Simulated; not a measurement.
Crystal: YTe.

```
CELL_PARAMETERS angstrom
4.10909 0.00000 0.00000
-2.05455 3.55858 0.00000
0.00000 0.00000 4.06167
ATOMIC_POSITIONS crystal
Te 0.33333 0.66667 0.50000
Y 0.00000 0.00000 0.00000
```

The cell comes from a database or a generator and needn't be the stable form of this composition.

Base run:

| Quantity | Value |
| --- | --- |
| Program | unnamed code |
| Functional | PBEsol |
| Potentials or basis | all-electron LAPW, scalar-relativistic |
| Cutoff | 176 eV |
| Density cutoff | 705 eV |
| Basis error allowed | 0.001 eV/atom |
| k mesh | 8 × 8 × 7 |
| Occupations | fermi-dirac, width 0.05 eV |
| Spin | no spin polarisation |

Its results: pressure -2.8 GPa.

Task: The run is repeated on the same cell with these changes: functional from PBEsol to LDA. What comes out?

Result: Pressure -4.5 GPa.

LDA binds more tightly than PBEsol, so the same cell stands under less pressure.

Not every run made on this cell is shown here.

Wall-clock times with 2 atoms in the input: LDA band structure, 27 s; PBEsol band structure, 27 s. They ran on one thread of Arm Neoverse V2. This isn't a like-for-like benchmark. The hosts were shared, and the program was a development build.
